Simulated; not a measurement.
What moves the field gradients of CsCa2Ta3O10?

Cell of run 1: an entry of the Crystallography Open Database (COD).

```cif
data_CsCa2Ta3O10
_symmetry_space_group_name_H-M 'P4/mmm'
_symmetry_Int_Tables_number 123
_cell_length_a 3.8659
_cell_length_b 3.8659
_cell_length_c 15.2538
_cell_angle_alpha 90.000
_cell_angle_beta 90.000
_cell_angle_gamma 90.000
loop_
_atom_site_label
_atom_site_type_symbol
_atom_site_symmetry_multiplicity
_atom_site_Wyckoff_symbol
_atom_site_fract_x
_atom_site_fract_y
_atom_site_fract_z
Cs Cs 1 d 0.5000 0.5000 0.5000
Ca Ca 2 h 0.5000 0.5000 0.1460
Ta4 Ta 1 a 0.0000 0.0000 0.0000
Ta5 Ta 2 g 0.0000 0.0000 0.2788
O7 O 4 i 0.0000 0.5000 0.2550
O11 O 2 g 0.0000 0.0000 0.1250
O13 O 2 g 0.0000 0.0000 0.3910
O15 O 2 f 0.0000 0.5000 0.0000
```

One atom of each set is listed.

Relaxed positions (PBE, cell held):

Cs (0.5000, 0.5000, 0.5000)
Ca (0.5000, 0.5000, 0.1488)
Ta4 (0.0000, 0.0000, 0.0000)
Ta5 (0.0000, 0.0000, 0.2814)
O7 (0.0000, 0.5000, 0.2520)
O11 (0.0000, 0.0000, 0.1288)
O13 (0.0000, 0.0000, 0.3986)
O15 (0.0000, 0.5000, 0.0000)

All runs are DFT with the program (plane waves and PAW, scalar-relativistic unless spin–orbit coupling is named, Γ-centred meshes, Fermi–Dirac smearing where given) in this cell.

Run 1: PBE, atoms as given; 420 eV, 5×5×2 k-points, smearing 0.02 eV.
Run 2: PBE, atoms relaxed; 420 eV, 5×5×2 k-points, smearing 0.02 eV.
Run 3: r2SCAN, at the relaxed atoms; 500 eV, 5×5×2 k-points, smearing 0.02 eV.

```csv
run,Cs V_zz (η),Ta4 V_zz (η),Ta5 V_zz (η),O11 V_zz (η)
1,0.65 (0.00),-18.90 (0.00),1.19 (0.00),-1.77 (0.00)
```

The results of the other runs, out of order. V_zz in 10²¹ V/m²; 4 of the 8 sets of like atoms are followed.

```csv
result,Cs V_zz (η),Ta4 V_zz (η),Ta5 V_zz (η),O11 V_zz (η)
A,4.08 (0.00),0.52 (0.00),-3.89 (0.00),-0.29 (0.00)
B,4.84 (0.00),0.045 (0.00),-1.93 (0.00),-0.19 (0.00)
```

Question: Which result belongs to which run?

Answer: A is run 2, B is run 3. Taken one at a time, the positions of the atoms (as given or relaxed) move the tensors on these sites by up to 19.42 (largest principal value of the change, on Ta4), the functional (r2SCAN with its higher cutoff) by 1.96 (Ta5).

Without spin–orbit coupling the gradients at and beside Ta can be off by some per cent, at some sites by more. With these PAW files V_zz is typically within 2 to 3 % of all-electron values, but misses above 10 % occur on Ta. The database entry as given showed forces above 3 eV/Å or a pressure above 30 GPa, though relaxing it moves no atom far. In runs 1, 3 the atoms aren't at the calculated equilibrium (largest force 4.0, 0.61 eV/Å). The cell isn't the equilibrium one in runs 1, 2 (calculated pressure 13, 7 GPa), and the entry's cell may itself be off.

Run times: 3 timed runs behind this (inputs of 16 atoms) needed 30 to 74 s of wall time each, on one thread of Arm Neoverse V1. Launch command: `dft run input.yaml --threads 1 --pin off --max-ram 2560MiB --backend cpu --events-out ev --progress --plain --runs-dir out`. The hosts were shared with other jobs. The program was a development build.
